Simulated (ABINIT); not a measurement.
Crystal: TaF3.

```
Ta F
1.0
     3.90120    0.00000    0.00000
     0.00000    3.90120    0.00000
     0.00000    0.00000    3.90120
Ta F
1 3
Direct
  0.00000 0.00000 0.00000
  0.00000 0.00000 0.50000
  0.00000 0.50000 0.00000
  0.50000 0.00000 0.00000
```

Base run:

```yaml
Program: ABINIT 10.8.3 (patched build)
Functional: LDA
Potentials_or_basis: JTH PAW PBE v2.0
Cutoff: 626 eV
k_mesh: 7 × 7 × 7
Occupations: fermi-dirac, width 0.05 eV
Spin: no spin polarisation
Hubbard_terms: Ta d U = 4 eV
```

Its results: band gap on the k mesh none (metal or under the smearing width); pressure 19.7 GPa.

Problem. The run is repeated on the same cell with these changes: hubbard terms from Ta d U = 4 eV to Ta d U = 6 eV. What comes out?

Solution. Band gap on the k mesh none (metal or under the smearing width); pressure 22.0 GPa.

Caveats: the PAW data sets were made with another functional, which shifts forces and pressure a little; U without spin polarisation on a metal has little footing.

Not every run made on this cell is shown here.

Of two timed runs behind this (LDA+U single point; inputs of 4 atoms), the shorter took 36 s of wall time and the longer 37 s, on one thread of Arm Neoverse V1. Launch command: `abinit run.abi > log 2>&1`. The hosts were shared with other jobs.
